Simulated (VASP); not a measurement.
# BAs: DFT settings for training a machine-learned force field

BAs, F-43m (no. 216), 24 atoms in the cell. PBE, machine-learned force field (training under varied DFT settings); PAW potentials As, B (PBE set).

Atoms in the training cell: 24; Temperature the field is meant for (K): 300; DFT setting moved: denser mesh.

## Input

INCAR.step1:
```
SYSTEM = BAs
  PREC = Normal
  ENCUT = 420
  EDIFF = 1E-6
  ISMEAR = 0
  SIGMA = 0.05
  ALGO = Normal
  LREAL = Auto
  LASPH = .True.
  NELM = 80
  NELMIN = 4
  LWAVE = .False.
  LCHARG = .False.
  GGA = PE
  KPAR = 8
  IBRION = 0
  NSW = 2000
  POTIM = 1.5
  TEBEG = 150
  TEEND = 300
  ISYM = 0
  MDALGO = 3
  LANGEVIN_GAMMA = 10 10
  ISIF = 2
  RANDOM_SEED = 281464 0 0
  ML_LMLFF = .True.
  ML_MODE = train
  NWRITE = 0
  ML_MCONF = 600
  ML_MB = 1200
```

INCAR.step2:
```
SYSTEM = BAs
  ML_LMLFF = .True.
  ML_MODE = refit
  LWAVE = .False.
  LCHARG = .False.
```

INCAR.step3:
```
SYSTEM = BAs
  PREC = Normal
  ENCUT = 420
  EDIFF = 1E-7
  ISMEAR = 0
  SIGMA = 0.05
  ALGO = Normal
  LREAL = Auto
  LASPH = .True.
  NELM = 80
  NELMIN = 4
  LWAVE = .False.
  LCHARG = .False.
  GGA = PE
  KPAR = 8
  IBRION = 11
  ISIF = 2
  NSW = 5
  ISYM = 0
```

KPOINTS.step1:
```
k-points
0
Gamma
  4 4 4
```

KPOINTS.step2:
```
k-points
0
Gamma
  1 1 1
```

POSCAR.fr:
```
  0.370484923179    0.375904998908    0.243278592727
  0.377551886454    0.369966811393    0.589741715220
  0.376331123515    0.381823895506    0.910264615818
  0.361125268519    0.878050403169    0.260051747839
  0.394109967142    0.856676034035    0.586845057245
  0.374867391468    0.859710634156    0.917954779727
  0.874493568944    0.369712711478    0.247819630972
  0.868045138560    0.376799231433    0.585703564650
  0.866079340545    0.363511113067    0.929150145497
  0.872175374526    0.880686826124    0.244832085524
  0.881654053714    0.861038372299    0.582732029721
  0.869552419547    0.872285324920    0.912762480822
  0.998374220503    0.991382743584    0.995711539054
  0.983055676293    0.997585744094    0.337659991208
  0.012908789811    0.986300129731    0.664422127945
  0.000820172532    0.496644207858    0.000494410291
  0.996949434557    0.500310339580    0.330864418936
  0.006985115155    0.489836300978    0.671097430244
  0.496304292346    0.998545764978    0.998457397408
  0.514240914492    0.989956592710    0.338197556345
  0.509368531999    0.995894750461    0.670062164491
  0.493852056559    0.497274716733    0.999147822489
  0.493765627632    0.505017343379    0.334265805993
  0.501939260792    0.494499823570    0.665733806335

  0.370603694969    0.375644493806    0.244428980606
  0.376234424894    0.369255107401    0.589559917454
  0.375002852116    0.381052002183    0.911924907553
  0.363359236635    0.878611364347    0.257812592243
  0.394155594480    0.856361692730    0.587338698489
  0.373534049531    0.862003340481    0.919509848647
  0.875750341681    0.369966055774    0.247986771452
  0.869464176879    0.376877960515    0.584884200843
  0.866234674368    0.364516862717    0.928549030815
  0.874530726718    0.880350505460    0.244505319310
  0.881012589667    0.859286565395    0.584982920792
  0.869565294423    0.870432036948    0.913055612039
  0.997212160350    0.984764620231    0.000283280696
  0.970772529587    0.001502018746    0.339820858590
  0.015084341491    0.992533478744    0.662846993762
  0.006836883420    0.502917375466    0.994453852215
  0.990425536344    0.498510333806    0.333274395145
  0.003344047256    0.493027018183    0.674000013862
  0.487883110794    0.991097434349    0.005374779653
  0.501818602099    0.995828970509    0.335565280735
  0.515164175013    0.993894115148    0.666677606611
  0.490797785257    0.499415509245    0.994394496809
  0.488809794976    0.502957950503    0.335251387572
  0.501917756284    0.492507389945    0.667732638555

  0.448468179989    0.376017749137    0.245969477316
  0.419770836572    0.399272831794    0.575124185857
  0.431453072888    0.400417512444    0.906941801735
  0.422930944659    0.892622573068    0.253407064641
  0.432739934018    0.890688225723    0.580288309421
  0.426719142590    0.897163032493    0.918441971940
  0.923577537789    0.401056859857    0.240848161778
  0.931602162559    0.418712698710    0.556458729693
  0.918216103253    0.410134370819    0.898927597153
  0.924214726199    0.884761356547    0.249978450725
  0.928099400543    0.893775241545    0.581528967107
  0.930814438712    0.909237575108    0.906740344307
  0.040480674951    0.031436869838    0.998125955904
  0.049865583834    0.020468384923    0.328719969729
  0.060619397424    0.039929937871    0.649144189385
  0.044702797346    0.523292010211    0.989762748164
  0.085960430731    0.510167091477    0.308407623470
  0.052874819865    0.530670410251    0.646622598248
  0.555961331676    0.023288426671    0.004263787285
  0.561222175785    0.996746677357    0.341667547117
  0.550909023580    0.025106184704    0.666435049312
  0.553985727850    0.525781388434    0.994038176041
  0.547900120287    0.532120066555    0.330161057500
  0.562681866908    0.518391087151    0.655188975647

  0.400133536577    0.412609899116    0.257073129636
  0.386867105044    0.426665716999    0.583063284093
  0.405099163752    0.399546605438    0.923926140925
  0.370106876747    0.929885191145    0.250722515427
  0.397616037473    0.919701924533    0.581617290077
  0.383561056262    0.914967986675    0.915536741792
  0.891390011751    0.412005179535    0.246637094315
  0.877146131460    0.427857171103    0.593126418319
  0.882630452701    0.434344055657    0.918138865449
  0.890287263015    0.905193923223    0.247206322976
  0.897932843539    0.915503179264    0.581612784859
  0.865321328752    0.919999956656    0.925915770288
  0.008580501098    0.045474521673    0.999436530307
  0.006381651395    0.031335150116    0.334058497462
  0.001525509982    0.069667493157    0.667701540517
  0.018289312319    0.548887635985    0.002081526189
  0.023983635763    0.529900219171    0.342503784216
  0.013354985821    0.538916435490    0.666561503192
  0.510102372347    0.027319590628    0.006317961023
  0.517198704697    0.036666526395    0.333498529698
  0.536509696770    0.048671894525    0.654137071920
  0.509840765772    0.544743912063    0.004183697788
  0.521648423811    0.562225388980    0.327904665272
  0.508387383306    0.540084375743    0.676333769102
```

POSCAR.step1:
```
BAs
1.0
    0.000000000000      4.777000000000      4.777000000000
    4.777000000000      0.000000000000      4.777000000000
    7.165500000000      7.165500000000      0.000000000000
As B
12 12
Direct
    0.370159372875      0.376721159399      0.242137622781
    0.380183008334      0.371194924251      0.589390630228
    0.378244375566      0.381160009246      0.907932425768
    0.358701007341      0.875808157440      0.263150012488
    0.392340381421      0.860207859406      0.585170768691
    0.378047180298      0.857342487190      0.913934386768
    0.871407591998      0.369633060651      0.248308643309
    0.867426863929      0.375169770887      0.587853843061
    0.867320666375      0.362042657409      0.928734979470
    0.869365674349      0.878459464129      0.245543972127
    0.882989680132      0.866534467981      0.578180129985
    0.867842082366      0.877181694099      0.912663845157
   -0.000245514625      0.003068864833     -0.011184104586
    0.018816623581     -0.009816150617      0.330588340658
    0.007336585311     -0.021174349107      0.664054268980
   -0.012421111676      0.487446067235      0.008646091693
    0.005900981940      0.506181921956      0.327257498730
    0.005152915697      0.481043783951      0.669411351033
    0.505900454343      0.012295877526     -0.010971301445
    0.515734367483     -0.007671779510      0.343205760445
    0.496163357379     -0.003782510018      0.676263849643
    0.506429976235      0.488589273103      0.007020771138
    0.502506971956      0.505144899421      0.331484304948
    0.502856991513      0.500187363882      0.663486210098
```

POSCAR.step2:
```
BAs
1.0
    0.0000000000      4.7770000000      4.7770000000
    4.7770000000      0.0000000000      4.7770000000
    7.1655000000      7.1655000000      0.0000000000
As B
12 12
Direct
    0.3750000000      0.3750000000      0.2500000000
    0.3750000000      0.3750000000      0.5833333333
    0.3750000000      0.3750000000      0.9166666667
    0.3750000000      0.8750000000      0.2500000000
    0.3750000000      0.8750000000      0.5833333333
    0.3750000000      0.8750000000      0.9166666667
    0.8750000000      0.3750000000      0.2500000000
    0.8750000000      0.3750000000      0.5833333333
    0.8750000000      0.3750000000      0.9166666667
    0.8750000000      0.8750000000      0.2500000000
    0.8750000000      0.8750000000      0.5833333333
    0.8750000000      0.8750000000      0.9166666667
    0.0000000000      0.0000000000      0.0000000000
    0.0000000000      0.0000000000      0.3333333333
    0.0000000000      0.0000000000      0.6666666667
    0.0000000000      0.5000000000      0.0000000000
    0.0000000000      0.5000000000      0.3333333333
    0.0000000000      0.5000000000      0.6666666667
    0.5000000000      0.0000000000      0.0000000000
    0.5000000000      0.0000000000      0.3333333333
    0.5000000000      0.0000000000      0.6666666667
    0.5000000000      0.5000000000      0.0000000000
    0.5000000000      0.5000000000      0.3333333333
    0.5000000000      0.5000000000      0.6666666667
```

POSCAR.step3:
```
BAs
1.0
    0.000000000000      4.777000000000      4.777000000000
    4.777000000000      0.000000000000      4.777000000000
    7.165500000000      7.165500000000      0.000000000000
As B
12 12
Direct
    0.370440528386      0.376347190088      0.242068324665
    0.378968367296      0.370726077299      0.589735278328
    0.377627379358      0.381768147222      0.908690301873
    0.359075319310      0.876684697779      0.262243028830
    0.393510467884      0.858154819838      0.585865824992
    0.376836397681      0.858039738917      0.915564785249
    0.872674539818      0.369709552041      0.247968629242
    0.867009910838      0.376211464005      0.586981063365
    0.866493773469      0.362384992600      0.929274239158
    0.870058281491      0.879870273272      0.245160179901
    0.882489318405      0.864157947914      0.579955753699
    0.868583580704      0.875391508297      0.912576099300
    0.999897944870      0.999455996581      0.990229913959
    0.005600765847      0.992659523278      0.332995753651
    0.008949257721      0.980339350290      0.664597399312
    0.991987650042      0.489608985155      0.006942063488
    0.003844458735      0.503475551883      0.328607872411
    0.007793550465      0.483672429511      0.669167649889
    0.503773452470      0.007975299660      0.991637765905
    0.520378337615      0.988197119782      0.341780011957
    0.500628575385      0.996873935075      0.675044606014
    0.501452858873      0.492399904097      0.005140540697
    0.499798653205      0.505977299077      0.332829708448
    0.501328157723      0.498076313057      0.663886140667
```

Commands (each step's output is kept before the next begins):
```
cat potpaw_PBE.64/As/POTCAR potpaw_PBE.64/B/POTCAR > POTCAR
# POSCAR: the crystal's sites, moved at random by about 0.06 A along each axis
cp INCAR.step1 INCAR
cp KPOINTS.step1 KPOINTS
cp POSCAR.step1 POSCAR
mpirun -np 8 vasp_std > vasp.out
cp ML_ABN ../ML_AB.mesh
cp ML_ABN ML_AB
cp INCAR.step2 INCAR
cp KPOINTS.step2 KPOINTS
cp POSCAR.step2 POSCAR
mpirun -np 8 vasp_gam > vasp.out
# POSCAR.fr: 4 further structures after the one in POSCAR, taken evenly from ML_AB
cp INCAR.step3 INCAR
cp KPOINTS.step1 KPOINTS
cp POSCAR.step3 POSCAR
mpirun -np 8 vasp_std < POSCAR.fr > vasp.out
```

## Result

- Force error on the training data (meV/Å): 12.3
- Energy error on the training data (meV/atom): 0.089
- Change of the training forces when computed anew to a tighter threshold (meV/Å): 1.16
- MD steps with a DFT calculation: 18
- MD steps: 2000
- Local reference configurations: 178

The training forces spread by 843 meV/Å.

Limits: Each row's error is against its own DFT data and its own structures: it shows how well they can be learned, not how right they are.

VASP 6.6.1 took 1677 s on 8 cores (Intel Xeon Platinum 8488C (Sapphire Rapids)), a shared host.
